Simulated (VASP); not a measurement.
C3N4: electric field gradients with PBE

The system is C3N4.

```
C N
1.0
     7.13454    0.00000    0.00000
    -3.56727    6.17869    0.00000
     0.00000    0.00000    7.03989
C N
12 16
Cartesian
  -1.2743 3.3834 0.0000
  0.0000 5.5905 0.0000
  1.2743 3.3834 0.0000
  3.5673 3.4523 0.0000
  4.7735 1.3632 0.0000
  2.3611 1.3632 0.0000
  0.0000 1.3899 3.5199
  -2.3636 5.4837 3.5199
  2.3636 5.4837 3.5199
  4.8486 1.3198 3.5199
  2.2859 1.3198 3.5199
  3.5673 3.5391 3.5199
  0.0000 4.1191 0.0000
  4.7501 0.0326 0.0000
  1.2204 2.0487 0.0000
  4.7313 4.0974 0.0000
  3.5673 2.0596 0.0000
  -1.1624 2.0374 3.5199
  -1.2217 6.1666 3.5199
  2.3840 4.1534 3.5199
  0.0000 0.0000 3.5199
  3.5673 2.0596 3.5199
  5.9141 2.0487 0.0000
  2.3844 0.0326 0.0000
  2.4033 4.0974 0.0000
  1.2217 6.1666 3.5199
  1.1624 2.0374 3.5199
  -2.3840 4.1534 3.5199
```

The cell comes from a database or a generator and needn't be the stable form of this composition.

```
Program                : VASP 6.6.1
Task                   : electric field gradients
Functional             : PBE
Potentials or basis    : VASP PAW PBE potentials, release 64 (C, N)
Cutoff                 : 520 eV
k mesh                 : 5 × 5 × 4
Occupations            : fermi-dirac, width 0.02 eV
Spin                   : no spin polarisation
Dipole correction      : no
Further INCAR settings : LREAL = Auto; ALGO = Fast; EDIFF = 1e-08; NBANDS = 84
```

The pressure is 0.0 GPa and the largest force is 0.062 eV/Å. The band gap on the k mesh is 1.14 eV, indirect (least direct gap 1.31 eV).

Forces in eV/Å, atoms in the order of the input:
```
C   -0.038 -0.022  0.000
C    0.000  0.044  0.000
C    0.038 -0.022  0.000
C    0.000 -0.037  0.000
C   -0.032  0.018  0.000
C    0.032  0.018  0.000
C    0.000 -0.046  0.000
C   -0.039  0.023  0.000
C    0.039  0.023  0.000
C    0.050 -0.029  0.000
C   -0.050 -0.029  0.000
C    0.000  0.057  0.000
N    0.000  0.000  0.000
N   -0.042  0.000  0.000
N    0.021  0.036  0.000
N    0.021 -0.037  0.000
N    0.000  0.000  0.000
N   -0.048 -0.039  0.000
N   -0.010  0.061  0.000
N    0.058 -0.022  0.000
N    0.000  0.000  0.000
N    0.000  0.000  0.000
N   -0.021  0.036  0.000
N    0.042  0.000  0.000
N   -0.021 -0.037  0.000
N    0.010  0.061  0.000
N    0.048 -0.039  0.000
N   -0.058 -0.022  0.000
```

Stress tensor (GPa, compression positive):
```
-0.19  0.00  0.00
 0.00 -0.19  0.00
 0.00  0.00  0.53
```

Levels at points of the mesh, in eV from the valence-band top:
```
           k point  band 61  band 62  band 63  band 64  band 65  band 66  band 67  band 68
(0.00, 0.00, 0.00)    -0.65    -0.58    -0.05     0.00     2.07     2.07     2.39     2.39
(0.00, 0.00, 0.50)    -0.65    -0.65    -0.03     0.00     2.21     2.21     2.22     2.22
```

Electric field gradients, principal values (V/Å²):
```tsv
atom	Vxx	Vyy	Vzz
1 C	1.410	24.806	-26.216
2 C	1.410	24.806	-26.216
3 C	1.411	24.806	-26.217
4 C	8.891	25.504	-34.396
5 C	8.892	25.505	-34.397
6 C	8.891	25.504	-34.396
7 C	7.899	26.207	-34.106
8 C	7.900	26.207	-34.107
9 C	7.899	26.207	-34.106
10 C	3.409	23.649	-27.058
11 C	3.408	23.649	-27.057
12 C	3.408	23.649	-27.057
13 N	39.588	39.589	-79.177
14 N	37.560	54.954	-92.514
15 N	37.560	54.954	-92.513
16 N	37.560	54.954	-92.514
17 N	11.868	11.873	-23.741
18 N	38.262	54.383	-92.645
19 N	38.262	54.383	-92.645
20 N	38.262	54.383	-92.646
21 N	11.263	11.268	-22.530
22 N	39.850	39.852	-79.702
23 N	37.560	54.954	-92.514
24 N	37.560	54.954	-92.514
25 N	37.560	54.954	-92.513
26 N	38.262	54.383	-92.645
27 N	38.262	54.383	-92.646
28 N	38.262	54.383	-92.645
```

It took 9.9 min on 1 thread of Intel(R) Xeon(R) Platinum 8559C (Emerald Rapids) (shared host), peak memory 0.51 GiB.

Caveat: an odd mesh through Γ misses points on the zone boundary, where band edges often lie; this functional lacks dispersion, which binds the layers, so the pressure and a relaxed spacing across them are unreliable. As with any semilocal functional, this PBE gap is likely too small.
